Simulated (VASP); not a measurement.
# TiH2 (I4/mmm) in VASP: notebook

Runs on TiH2. Level: PBE. Tasks: single point.

Program: VASP 6.6.1. These are calculated values, not measurements. Logs are shortened: lines on timing, memory, paths and dates and some standing lists are left out, and cuts for length are marked.

**1. Starting point**

The structure is tetragonal, space group I4/mmm (No. 139). Conventional cell: a = 3.193 Å, b = 3.193 Å, c = 4.267 Å, α = 90.00°, β = 90.00°, γ = 90.00°. Ti (site symmetry 4/mmm) has 8 H at 1.92 Å as nearest neighbours. H (site symmetry -4m2) has 4 Ti at 1.92 Å and 2 H at 2.13 Å as nearest neighbours.

**2. Single point, PBE**

INCAR reads:

```
PREC = Accurate
ENCUT = 400
EDIFF = 0.01
ISMEAR = 0
SIGMA = 0.05
LREAL = False
LASPH = True
NELM = 100
ALGO = Normal
ISIF = 2
LWAVE = False
LCHARG = False
GGA = PE
ADDGRID = False
```

KPOINTS reads:

```
regular mesh
0
Gamma
  5 5 5
```

POSCAR reads:

```
TiH2
1.0
   -1.5965000000      1.5965000000      2.1335000000
    1.5965000000     -1.5965000000      2.1335000000
    1.5965000000      1.5965000000     -2.1335000000
Ti H
1 2
Direct
    0.0000000000      0.0000000000      0.0000000000
    0.2500000000      0.7500000000      0.5000000000
    0.7500000000      0.2500000000      0.5000000000
```

Potentials or basis: VASP PAW PBE potentials, release 64 (Ti_sv, H).

Command:

```bash
cat potpaw_PBE.64/Ti_sv/POTCAR potpaw_PBE.64/H/POTCAR > POTCAR
mpirun -np 1 vasp_std > vasp.out
```

OUTCAR:

```text
PREC = Accurate
   ENCUT = 400
   EDIFF = 0.01
   ISMEAR = 0
   LREAL = False
   LASPH = True
   NELM = 100
   ISIF = 2
   GGA = PE

 Found     18 irreducible k-points:

 Following reciprocal coordinates:
            Coordinates               Weight
  0.000000  0.000000  0.000000      1.000000
  0.200000  0.000000 -0.000000      8.000000
  0.400000  0.000000 -0.000000      8.000000
  0.200000  0.200000 -0.000000      8.000000
  0.400000  0.200000 -0.000000     16.000000
 -0.400000  0.200000  0.000000     16.000000
   k-points           NKPTS =     18   k-points in BZ     NKDIM =     18   number of bands    NBANDS=     11
   number of dos      NEDOS =    301   number of ions     NIONS =      3
   total plane-waves  NPLWV =   8000
   dimension x,y,z NGX =    20 NGY =   20 NGZ =   20
   dimension x,y,z NGXF=    40 NGYF=   40 NGZF=   40
   ions per type =               1   2
   NGX,Y,Z   is equivalent  to a cutoff of  10.70, 10.70, 10.70 a.u.
   NGXF,Y,Z  is equivalent  to a cutoff of  21.41, 21.41, 21.41 a.u.
 SYSTEM =  unknown system
   PREC   = accura    normal or accurate (medium, high low for compatibility)
   ISTART =      0    job   : 0-new  1-cont  2-samecut
   ICHARG =      2    charge: 1-file 2-atom 10-const
   ISPIN  =      1    spin polarized calculation?
   LNONCOLLINEAR =      F non collinear calculations
   LSORBIT =      F    spin-orbit coupling
   LASPH  =      T    aspherical Exc in radial PAW
   ENCUT  =  400.0 eV  29.40 Ry    5.42 a.u.   5.07  5.07  5.07*2*pi/ulx,y,z
   NELM   =    100;   NELMIN=  2; NELMDL= -5     # of ELM steps
   EDIFF  = 0.1E-01   stopping-criterion for ELM
   LREAL  =      F    real-space projection
   EDIFFG = 0.1E+00   stopping-criterion for IOM
   NSW    =      0    number of steps for IOM
   IBRION =     -1    ionic relax: 0-MD 1-quasi-New 2-CG
   NFREE  =      0    steps in history (QN), initial steepest desc. (CG)
   ISIF   =      2    stress and relaxation
   ISYM   =      2    0-nonsym 1-usesym 2-fastsym
   POTIM  = 0.5000    time-step for ionic-motion
   TEBEG  =    0.0;   TEEND  =   0.0 temperature during run
   PSTRESS=    0.0 pullay stress
   NELECT =      14.0000    total number of electrons
   NUPDOWN=      -1.0000    fix difference up-down
   EMIN   =  10.00;   EMAX   =-10.00  energy-range for DOS
   EFERMI =   0.00;   METHOD = LEGACY
   ISMEAR =     0;   SIGMA  =   0.05  broadening in eV -4-tet -1-fermi 0-gaus
   EFERMI_NEDOS =   21; number of points for ismear=-14 and -15
   IALGO  =     38    algorithm
   IMIX   =      4    mixing-type and parameters
     AMIX     =   0.40;   BMIX     =  1.00
     AMIX_MAG =   1.60;   BMIX_MAG =  1.00
  volume/ion in A,a.u.               =       7.25        48.93
  Fermi-wavevector in a.u.,A,eV,Ry     =   1.413472  2.671076 27.183139  1.997904
  Thomas-Fermi vector in A             =   2.535114
   LORBIT       =      0    0 simple, 1 ext, 2 COOP (PROOUT), +10 PAW based schemes
   GGA     = PE    functional components
   LHFCALC =     F    Hartree Fock is set to
   AEXX    =    0.0000 exact exchange contribution
   IVDW    =     0    specifies the selected vdW correction
   LEPSILON=     F    determine dielectric tensor
   LRPA    =     F    only Hartree local field effects (RPA)
 non-spin polarized calculation
 Gauss-broadening in eV      SIGMA  =   0.05
  energy-cutoff  :      400.00
  volume of cell :       21.75
 maximum number of plane-waves:       415
   NGX = 11   NGY = 11   NGZ = 11

 number of electron      14.0000014 magnetization

 Free energy of the ion-electron system (eV)
  ---------------------------------------------------
  ext. energy  EPLUGINS =         0.00000000
  ---------------------------------------------------
  free energy    TOTEN  =       -16.06745794 eV

  energy without entropy =      -16.06434346  energy(sigma->0) =      -16.06590070

 E-fermi :   7.8998     XC(G=0): -11.5292

 val. band max:        7.7170429724   @ k =   0.0000   0.0000   0.0000
 cond. band min:       7.9090832685   @ k =   0.4000   0.0000  -0.0000
 fundamental gap:      0.1920402961
 Fermi energy:         7.8998002959

 k-point     1 :       0.0000    0.0000    0.0000
  band No.  band energies     occupation
      1     -49.4318      2.00000
      2     -25.5401      2.00000
      3     -25.5401      2.00000
      4     -25.5118      2.00000
      5      -2.7456      2.00000
      6       7.4414      2.00000
      7       7.4414      2.00000
      8       7.7170      2.00000
      9       8.2208      0.00000
     10       9.0569      0.00000
     11       9.4661      0.00000

 k-point     2 :       0.2000    0.0000   -0.0000
  band No.  band energies     occupation
      1     -49.4120      2.00000
      2     -25.6690      2.00000
      3     -25.5619      2.00000
      4     -25.5333      2.00000
      5      -1.8251      2.00000
      6       4.6093      2.00000
      7       7.6769      2.00000
      8       7.9261      0.45698
      9       9.0502      0.00000
     10       9.2997      0.00000
     11      11.6387      0.00000

 k-point     3 :       0.4000    0.0000   -0.0000
  band No.  band energies     occupation
      1     -49.3804      2.00000
      2     -25.8854      2.00000
      3     -25.5968      2.00000
      4     -25.5539      2.00000
      5       0.0551      2.00000
      6       2.8010      2.00000
      7       7.4855      2.00000
      8       7.9091      0.79289
      9       9.7989      0.00000
     10       9.9203      0.00000
     11      12.8085      0.00000

 k-point     4 :       0.2000    0.2000   -0.0000
  band No.  band energies     occupation
      1     -49.3881      2.00000
      2     -25.7761      2.00000
      3     -25.6431      2.00000
      4     -25.5515      2.00000
      5      -0.4578      2.00000
      6       3.1514      2.00000
      7       7.3477      2.00000
      8       8.5003      0.00000
      9       8.6703      0.00000
     10      10.0595      0.00000
     11      13.1179      0.00000

 k-point     5 :       0.4000    0.2000   -0.0000
  band No.  band energies     occupation
      1     -49.3680      2.00000
      2     -25.8697      2.00000
      3     -25.6893      2.00000
      4     -25.5840      2.00000
      5       1.0853      2.00000
      6       2.3297      2.00000
      7       6.6261      2.00000
      8       8.3372      0.00000
      9       9.7343      0.00000
     10      10.7436      0.00000
     11      12.3275      0.00000

 k-point     6 :      -0.4000    0.2000    0.0000
  band No.  band energies     occupation
      1     -49.3798      2.00000
      2     -25.8246      2.00000
      3     -25.6289      2.00000
      4     -25.5925      2.00000
      5       0.1265      2.00000
      6       2.8373      2.00000
      7       6.8592      2.00000
      8       8.4766      0.00000
      9       9.4323      0.00000
     10      10.0071      0.00000
     11      13.4053      0.00000

 [... further k-points ...]

------------------------ aborting loop because EDIFF is reached ----------------------------------------

  FORCE on cell =-STRESS in cart. coord.  units (eV):
  Direction    XX          YY          ZZ          XY          YZ          ZX
  --------------------------------------------------------------------------------------
  -------------------------------------------------------------------------------------
  Total       -1.4906782     -1.4906782     -1.1473489      0.0000000     -0.0000000     -0.0000000
  in kB     -109.8004217   -109.8004217    -84.5114616      0.0000000     -0.0000000     -0.0000000
  external PRESSURE =    -101.3707683 kB  Pullay stress =       0.0000000 kB

 VOLUME and BASIS-vectors are now :
 -----------------------------------------------------------------------------
  energy-cutoff  :      400.00
  volume of cell :       21.75
      direct lattice vectors                 reciprocal lattice vectors
    -1.596500000  1.596500000  2.133500000     0.000000000  0.313185092  0.234356691
     1.596500000 -1.596500000  2.133500000     0.313185092  0.000000000  0.234356691
     1.596500000  1.596500000 -2.133500000     0.313185092  0.313185092  0.000000000

 POSITION                                       TOTAL-FORCE (eV/Angst)
 -----------------------------------------------------------------------------------
      0.00000      0.00000      0.00000         0.000000      0.000000      0.000000
      1.59650     -0.00000      1.06675         0.000000     -0.000000     -0.000000
     -0.00000      1.59650      1.06675        -0.000000      0.000000      0.000000
 -----------------------------------------------------------------------------------
    total drift:                               -0.000000     -0.000000      0.000000

  FREE ENERGIE OF THE ION-ELECTRON SYSTEM (eV)
  ---------------------------------------------------
  free  energy   TOTEN  =       -16.0674579430 eV

  energy  without entropy=      -16.0643434593  energy(sigma->0) =      -16.06590070
```

Run time: 2.8 s. Hardware: 1 thread of Intel Xeon Platinum 8259CL at 2.50GHz (Skylake/Cascade Lake), shared host; peak memory 0.12 GiB.

The run converged, but some of its settings lie outside the range that counts as converged, so its numbers aren't taken as properties of the crystal.

What came out:

```
Free energy            : -16.0675 eV
Pressure               : -10.1 GPa
Band gap on the k mesh : none (metal or under the smearing width)
```

Caveat: the k mesh is coarse (spacing up to 0.56 Å⁻¹), so the values aren't converged.

**3. Single point, PBE**

INCAR is that of step 2.

KPOINTS is that of step 2.

POSCAR reads:

```
TiH2
1.0
   -1.5965000000      1.5965000000      2.1335000000
    1.5965000000     -1.5965000000      2.1335000000
    1.5965000000      1.5965000000     -2.1335000000
Ti H
1 2
Direct
   -0.0329690000     -0.0137000000      0.0022820000
    0.2287160000      0.7061570000      0.4564210000
    0.7550010000      0.2763270000      0.5215660000
```

Potentials or basis: VASP PAW PBE potentials, release 64 (Ti_sv, H).

Command:

```bash
cat potpaw_PBE.64/Ti_sv/POTCAR potpaw_PBE.64/H/POTCAR > POTCAR
mpirun -np 1 vasp_std > vasp.out
```

Wall time 6.4 s (1 thread of Intel Xeon Platinum 8259CL at 2.50GHz (Skylake/Cascade Lake), shared host); peak memory 0.12 GiB.

These settings aren't checked as converged: the numbers below hold their error.

Results:

```
Free energy            : -15.9763 eV
Pressure               : -2.1 GPa
Largest force          : 0.732 eV/Å
Band gap on the k mesh : none (metal or under the smearing width)
```

Caveat: the k mesh is coarse (spacing up to 0.56 Å⁻¹), so the values aren't converged.

**4. Single point, PBE**

Edit INCAR of step 3 so:

```diff
@@ -2,3 +2,3 @@
 ENCUT = 400
-EDIFF = 0.01
+EDIFF = 0.001
 ISMEAR = 0
```

KPOINTS is that of step 3.

POSCAR reads:

```
TiH2
1.0
   -1.5965000000      1.5965000000      2.1335000000
    1.5965000000     -1.5965000000      2.1335000000
    1.5965000000      1.5965000000     -2.1335000000
Ti H
1 2
Direct
    0.0000000000      0.0000000000      0.0000000000
    0.2500000000      0.7500000000      0.5000000000
    0.7500000000      0.2500000000      0.5000000000
```

Command:

```bash
cat potpaw_PBE.64/Ti_sv/POTCAR potpaw_PBE.64/H/POTCAR > POTCAR
mpirun -np 1 vasp_std > vasp.out
```

Run time: 3.4 s. Hardware: 1 thread of Intel Xeon Platinum 8259CL at 2.50GHz (Skylake/Cascade Lake), shared host; peak memory 0.12 GiB.

These settings aren't checked as converged: the numbers below hold their error.

What came out:

```yaml
Free_energy: -16.0680 eV
Pressure: -3.2 GPa
Band_gap_on_the_k_mesh: none (metal or under the smearing width)
```

Caveat: the k mesh is coarse (spacing up to 0.56 Å⁻¹), so the values aren't converged.

**5. Single point, PBE**

INCAR is that of step 4.

KPOINTS is that of step 4.

POSCAR reads:

```
TiH2
1.0
   -1.5965000000      1.5965000000      2.1335000000
    1.5965000000     -1.5965000000      2.1335000000
    1.5965000000      1.5965000000     -2.1335000000
Ti H
1 2
Direct
   -0.0329690000     -0.0137000000      0.0022820000
    0.2287160000      0.7061570000      0.4564210000
    0.7550010000      0.2763270000      0.5215660000
```

Command:

```bash
cat potpaw_PBE.64/Ti_sv/POTCAR potpaw_PBE.64/H/POTCAR > POTCAR
mpirun -np 1 vasp_std > vasp.out
```

It took 7 s on 1 thread of Intel Xeon Platinum 8259CL at 2.50GHz (Skylake/Cascade Lake), shared host; peak memory 0.12 GiB.

The run converged, but some of its settings lie outside the range that counts as converged, so its numbers aren't taken as properties of the crystal.

Results:

```yaml
Free_energy: -15.9761 eV
Pressure: -1.8 GPa
Largest_force: 0.730 eV/Å
Band_gap_on_the_k_mesh: none (metal or under the smearing width)
```

Caveat: the k mesh is coarse (spacing up to 0.56 Å⁻¹), so the values aren't converged.

**6. The reference run**

An earlier run on the cell as given: functional PBE; potentials or basis VASP PAW PBE potentials, release 64 (Ti_sv, H); cutoff 520 eV; k mesh 12 × 12 × 12; occupations fermi-dirac, width 0.05 eV; no spin polarisation.

* Pressure: -1.0 GPa
* Band gap on the k mesh: none (metal or under the smearing width)
